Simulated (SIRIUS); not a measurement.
**YN under changes of volume**

One of the cells (18.939 Å³/atom); the others are scaled copies at fixed shape and fractional positions:

```
Y N
1.0
     0.00000    2.66553    2.66553
     2.66553    0.00000    2.66553
     2.66553    2.66553    0.00000
Y N
1 1
Direct
  0.00000 0.00000 0.00000
  0.25000 0.25000 0.25000
```

The cell comes from a database or a generator and needn't be the stable form of this composition.

| Quantity | Value |
| --- | --- |
| Program | SIRIUS 7.12.0 |
| Functional | PBEsol |
| Potentials or basis | all-electron FP-LAPW |
| Cutoff | 261 eV |
| Basis | apw+lo standard |
| k mesh | 9 × 9 × 9 |
| Occupations | fermi-dirac, width 0.05 eV |
| Spin | no spin polarisation |

```tsv
volume (Å³/atom)	energy over the lowest point (meV/atom)	gap on the mesh (eV)
17.453	?	?
17.825	0.00	2.11
18.196	2.54	2.06
18.939	22.72	1.96
19.310	39.48	1.91
19.681	60.11	1.86
```

Problem. What does the run at 17.453 Å³/atom give?

Solution. Energy over the lowest point 3.23 meV/atom; gap on the mesh 2.16 eV.

Worked out: A Birch-Murnaghan fit of order 3 (a polynomial in V^(-2/3)) to the other rows has its minimum at 17.84 Å³/atom with B0 = V·E''(V) = 118 GPa and B' = 3.6. It gives 3.19 meV/atom at 17.453 Å³/atom, against the run's 3.23. A straight line through the other rows of the gap, of slope -2.52 eV per unit of ln V, extrapolates to 2.16 eV, against the run's 2.16.

Energies are extrapolated to zero smearing.

Caveats: an odd mesh through Γ misses points on the zone boundary, where band edges often lie. Spin-orbit coupling on Y is left out.

Time and hardware: 6 timed runs behind this (PBEsol equation of state; inputs of 2 atoms) took 79 to 89 s of wall time each (median 82 s), on one thread of Arm Neoverse V2. The hosts were shared with other jobs.
